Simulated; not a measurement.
**AgO: how the settings move a single-point run**

Aim: see which settings change the result for AgO, by how much, and at what cost.

Program: an electronic-structure code. Level of theory: reference: DFT, LDA, PAW with the program's default frozen-core files, scalar-relativistic. These are calculated values, not measurements.

## (1) The starting structure

The structure is cubic, space group F-43m (No. 216). The conventional cell has a = 4.816 Å, b = 4.816 Å, c = 4.816 Å, α = 90.00°, β = 90.00°, γ = 90.00°. Ag (site symmetry -43m) has 4 O at 2.09 Å in its first shell of neighbours. O (site symmetry -43m) is surrounded by 4 Ag at 2.09 Å.

As a file:

```cif
data_structure
_symmetry_space_group_name_H-M 'P 1'
_symmetry_Int_Tables_number 1
_cell_length_a 3.4054
_cell_length_b 3.4054
_cell_length_c 3.4054
_cell_angle_alpha 60.000
_cell_angle_beta 60.000
_cell_angle_gamma 60.000
_cell_volume 27.93
loop_
_atom_site_label
_atom_site_type_symbol
_atom_site_fract_x
_atom_site_fract_y
_atom_site_fract_z
_atom_site_occupancy
Ag1 Ag 0.00000 0.00000 0.00000 1
O1 O 0.75000 0.75000 0.75000 1
```

## (2) The reference run

input.yaml reads:

```yaml
crystal:
  lattice:
    - [0.0, 2.408, 2.408]
    - [2.408, 0.0, 2.408]
    - [2.408, 2.408, 0.0]
  atoms:
    - { symbol: Ag, position: [0.0, 0.0, 0.0] }
    - { symbol: O, position: [0.75, 0.75, 0.75] }
kpoints:
  mp_grid: { grid: [9, 9, 9] }
  band_path:
    path:
      - [0.0, 0.0, 0.0]
      - [-0.5, -0.5, 0.0]
      - [-0.375, -0.375, 0.25]
      - [-0.375, 0.0, 0.375]
      - [0.0, 0.0, 0.0]
      - [0.0, 0.0, 0.5]
      - [-0.5, -0.25, 0.25]
      - [-0.5, -0.5, 0.0]
    npoints: 5
scf:
  occupations: { method: fermi_dirac, width: 0.02 }
hamiltonian:
  xc: lda
  pseudopotentials: { kind: paw }
output:
  forces: true
  stress: true
  eigenvalues: true
  efg: { contact_densities: true }
```

Command:

```
> dft run input.yaml --threads 1 --pin off --max-ram 2048MiB --backend cpu --events-out ev --progress --plain --runs-dir out
```

The main lines of its log:

```text
[...]
Basis set: ecut = 420 eV, 537 PW (Γ)
[...]
k-points: 35 of 729 (time reversal used)
[...]
SCF iter   1: F=—  HF=-8010.346159 eV  |F-HF|=—  |Δ(HF+E_count)|=         —  Δρ=1.83e-2  dr2=8.37e-2  ethr=1.77e-3  ⟨swp⟩=5.2  Hψ=2707  notcnv=0
preconditioner: auto → LDOS  [metal: Δε(μ)=0.026 eV  Ē_g=13.770 eV  σ=0.020 eV  W_gap=0.31  n_scr=14 (ndim 8)  ℏωp=29.0 eV  f_vac=0.060  D(μ)=1.93/eV (n_scr^D=14)  β→1.0]
SCF iter   2: F=—  HF=-8010.330131 eV  |F-HF|=—  |Δ(HF+E_count)|=   1.60e-2  Δρ=1.10e-2  dr2=2.11e-2  ethr=3.35e-4  ⟨swp⟩=2.3  Hψ=1321  notcnv=0  defer=10
[...]
SCF iter   6: F=—  HF=-8010.323558 eV  |F-HF|=—  |Δ(HF+E_count)|=   6.32e-6  Δρ=2.64e-5  dr2=1.36e-7  ethr=2.76e-8  ⟨swp⟩=2.5  Hψ=813  notcnv=0  defer=10
SCF iter   7: F=-8010.323558 eV  HF=-8010.323558 eV  |F-HF|=3.82e-11  |Δ(HF+E_count)|=   2.16e-8  Δρ=1.42e-6  dr2=2.65e-10  ethr=4.00e-10  ⟨swp⟩=5.4  Hψ=2415  notcnv=0
[...]
SCF converged after 7 iterations
Free energy (F): -8010.323558 eV
[...]
E sigma→0 (E₀):  -8010.322482 eV
[...]
Fermi energy:    10.855406 eV
[...]
  P = ⅓ Tr σ = 5.6898 GPa (56.898 kbar)
[...]
```

Wall time 1.5 s (1 thread of AMD EPYC 9R45 (Zen 5), shared host); peak memory 0.39 GiB.

## (3) Changed: ecutwfc 51.4 Ry

Edit input.yaml of step 2 so:

```diff
@@ -31 +31,3 @@
   efg: { contact_densities: true }
+basis:
+  ecutwfc: "51.4 Ry"
```

Command:

```
> dft run input.yaml --threads 1 --pin off --max-ram 2048MiB --backend cpu --events-out ev --progress --plain --runs-dir out
```

What it wrote, cut to the lines that bear on the results:

```text
Ag: output.efg is read without spin–orbit coupling, which moves field gradients at and beside such atoms by some per cent and up to a factor of two; PAW files take it under magnetization.noncollinear and magnetization.spin_orbit
[...]
Pseudopotentials: kind: paw
Pseudopotential: Ag, paw, valence charge 19, recommended cutoff 420 eV (normal)
Pseudopotential: O, paw, valence charge 6, recommended cutoff 420 eV (normal)
Functional definition: SPW92
[...]
Crystal: 2 atoms, lattice volume = 27.925 Å³
Basis set: ecut = 699.3326265218916 eV, 1211 PW (Γ)
Bands: 17, of which v1, the nominal top of the filled ones, is band 13 counted from 1 (12 counted from 0)
Symmetry: 24 space group operations
Space group: F-43m (ITA 216), of the structure as read, at distance tolerance 3.0e-5 Å
k-points: 35 of 729 (time reversal used)
[...]
SCF iter   1: F=—  HF=-8010.356044 eV  |F-HF|=—  |Δ(HF+E_count)|=         —  Δρ=1.82e-2  dr2=8.27e-2  ethr=1.77e-3  ⟨swp⟩=5.3  Hψ=2735  notcnv=0
[...]
SCF iter   7: F=-8010.333721 eV  HF=-8010.333721 eV  |F-HF|=1.47e-10  |Δ(HF+E_count)|=   2.75e-8  Δρ=1.96e-6  dr2=4.68e-10  ethr=4.00e-10  ⟨swp⟩=5.5  Hψ=2500  notcnv=0
[...]
NSCF: frozen V_eff on 36 k-points
SCF converged after 7 iterations
Free energy (F): -8010.333721 eV
[...]
E sigma→0 (E₀):  -8010.332645 eV
Entropy (-TS):   -0.002152 eV (-1.076 meV/atom)
Fermi energy:    10.855887 eV
[...]
--- Forces (eV/Å), atoms counted from 1 ---
  atom   1  Ag     0.00000000    -0.00000000     0.00000000
  atom   2  O     -0.00000000     0.00000000    -0.00000000
[...]
--- Stress (GPa, compression-positive) ---
        5.689618       0.000000      -0.000000
        0.000000       5.689618      -0.000000
       -0.000000      -0.000000       5.689618
  P = ⅓ Tr σ = 5.6896 GPa (56.896 kbar)
--- PAW observables at the nuclei: V_zz in 10²¹ V/m², potentials from the cell's mean, atoms counted from 1 ---
  atom   1  Ag V_zz =    -0.000000   η = 0.0000   by run symmetry: forbidden
            electrostatic potential = -7477.292133 V   contact ρ = 944523.699198 e/Å³
  atom   2  O  V_zz =    -0.000000   η = 0.0000   by run symmetry: forbidden
            electrostatic potential = -625.350711 V   contact ρ = 2127.954292 e/Å³
--- Band table (eV; the first three rows and the last of 35) ---
  k-point 0: bands = ["-80.0570", "-43.6042", "-43.6042", "-43.6042", "-7.3268", "4.7819", "4.7819", "4.7819", "7.6240", "7.6240", "11.0239", "11.7868", "11.7868", "11.7868", "24.8128", "24.8128", "24.8128"]
[...]
```

Wall time 2 s (1 thread of AMD EPYC 9R45 (Zen 5), shared host); peak memory 0.4 GiB.

Changing the cutoff moves the energy by -5.1 meV/atom. More plane waves (699.333 against 420 eV) lower the energy, so the reference carries at least that much basis error.

## (4) Variant: occupations.method gaussian, occupations.width 0.001, preconditioner resta

Edit input.yaml of step 2 so:

```diff
@@ -22,3 +22,4 @@
 scf:
-  occupations: { method: fermi_dirac, width: 0.02 }
+  occupations: { method: gaussian, width: 0.001 }
+  mixing: { preconditioner: resta }
 hamiltonian:
@@ -31 +32,5 @@
   efg: { contact_densities: true }
+  write_density: true
+  write_potential: true
+  elf: true
+  volumetric_format: npy
```

Command:

```
> dft run input.yaml --threads 1 --pin off --max-ram 2048MiB --backend cpu --events-out ev --progress --plain --runs-dir out
```

What it wrote, cut to the lines that bear on the results:

```text
Ag: output.efg is read without spin–orbit coupling, which moves field gradients at and beside such atoms by some per cent and up to a factor of two; PAW files take it under magnetization.noncollinear and magnetization.spin_orbit
[...]
Pseudopotentials: kind: paw
Pseudopotential: Ag, paw, valence charge 19, recommended cutoff 420 eV (normal)
Pseudopotential: O, paw, valence charge 6, recommended cutoff 420 eV (normal)
Functional definition: SPW92
[...]
Crystal: 2 atoms, lattice volume = 27.925 Å³
Basis set: ecut = 420 eV, 537 PW (Γ)
Bands: 17, of which v1, the nominal top of the filled ones, is band 13 counted from 1 (12 counted from 0)
Symmetry: 24 space group operations
Space group: F-43m (ITA 216), of the structure as read, at distance tolerance 3.0e-5 Å
k-points: 35 of 729 (time reversal used)
[...]
  atom   1  Ag     0.00000000    -0.00000000    -0.00000000
  atom   2  O     -0.00000000     0.00000000    -0.00000000
[...]
--- Stress (GPa, compression-positive) ---
        5.696152       0.000000       0.000000
        0.000000       5.696152      -0.000000
        0.000000      -0.000000       5.696152
  P = ⅓ Tr σ = 5.6962 GPa (56.962 kbar)
--- PAW observables at the nuclei: V_zz in 10²¹ V/m², potentials from the cell's mean, atoms counted from 1 ---
  atom   1  Ag V_zz =    +0.000000   η = 0.0000   by run symmetry: forbidden
            electrostatic potential = -7477.302566 V   contact ρ = 944523.694821 e/Å³
  atom   2  O  V_zz =    +0.000000   η = 0.0000   by run symmetry: forbidden
            electrostatic potential = -625.289248 V   contact ρ = 2127.971621 e/Å³
--- Band table (eV; the first three rows and the last of 35) ---
  k-point 0: bands = ["-80.0544", "-43.6021", "-43.6021", "-43.6021", "-7.3290", "4.7822", "4.7822", "4.7822", "7.6251", "7.6251", "11.0227", "11.7863", "11.7863", "11.7863", "24.8136", "24.8136", "24.8136"]
[...]
```

Run time: 1.6 s. Hardware: 1 thread of AMD EPYC 9R45 (Zen 5), shared host; peak memory 0.37 GiB.

Changing the smearing and mixing leaves the energy as it was (+0.2 meV/atom).

## (5) All runs together

| run | ending | energy change | pressure (GPa) | gap (eV) | force (eV/Å) | cycles | time |
| --- | --- | --- | --- | --- | --- | --- | --- |
| reference | converged | 0 | 5.7 | 0.00 | 0.00 | 7 | 1.5 s |
| 1: ecutwfc 51.4 Ry | converged | -5.1 meV/atom | 5.7 | 0.00 | 0.00 | 7 | 2 s |
| 2: occupations.method gaussian, occupations.width 0.001, preconditioner resta | converged | +0.2 meV/atom (σ→0) | 5.7 | 0.00 | 0.00 | 7 | 1.6 s |

Times don't compare one to one where runs were asked for different outputs or read a saved state (see the inputs); cycles may leave out searches for a lower state.

Residual by cycle in the longest SCF loop of each run; runs are numbered as in the table. The quantity is the density residual dr2, in eV.

| cycle | reference | run 1 | run 2 |
| --- | --- | --- | --- |
| 1 | 0.0837 | 0.0827 | 0.0856 |
| 2 | 0.0211 | 0.0228 | 0.00463 |
| 3 | 0.00193 | 0.00198 | 0.00133 |
| 4 | 4.9e-4 | 5.2e-4 | 2.1e-4 |
| 5 | 6.9e-6 | 6.5e-6 | 9.3e-6 |
| 6 | 1.4e-7 | 1.7e-7 | 4.7e-7 |
| 7 | 2.7e-10 | 4.7e-10 | 4.1e-9 |

The table holds what each change does; none stands out.
